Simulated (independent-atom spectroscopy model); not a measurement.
Simulated for a thin foil from relativistic binary-encounter-Bethe cross sections with tabulated yields, Coster-Kronig feeding and branching; no absorption or detector response. Only a fixed set of main lines is modelled (Kα, Kβ; from Sc Lℓ, Lη, Lα, Lβ1-4,6,15, Lγ1-3; from Gd Mα and Mβ, which are rough), and Siegbahn partners within 80 eV are merged at their weighted mean. Lines under 0.5 % are left out. Conditions: 200 keV beam, spectrum up to 40 keV.

**Question.** Which composition gives this spectrum?

```csv
energy (keV),relative intensity
0.677,100.0
1.041,30.5
2.121,66.7
2.203,35.8
8.494,2.2
9.628,4.5
9.713,39.8
11.160,0.54
11.205,2.0
11.443,15.7
11.583,8.2
11.610,2.3
13.382,3.1
13.709,0.51
13.807,0.64
```

In this model the signal per atom, relative to the largest, is 0.375 for the peak at 0.677, 0.456 for the peak at 1.041, 1.00 for the peak at 2.121.

A. Na₂Au₃F₄
B. Na₂Au₃F₂
C. Na₂AuF₄
D. NaAuF₄

**Answer.** D. Assignments: 0.677 F Kα1,2, 1.041 Na Kα1,2, 2.121 Au Mα1,2, 2.203 Au Mβ, 8.494 Au Lℓ, 9.628 Au Lα2, 9.713 Au Lα1, 11.160 Au Lβ6, 11.205 Au Lβ4, 11.443 Au Lβ1, 11.583 Au Lβ2,15, 11.610 Au Lβ3, 13.382 Au Lγ1, 13.709 Au Lγ2, 13.807 Au Lγ3. Intensity over signal per atom gives F 100.0/0.375 ≈ 270, Na 30.5/0.456 ≈ 67, Au 66.7/1.00 ≈ 67, in the ratio 4 : 1 : 1.
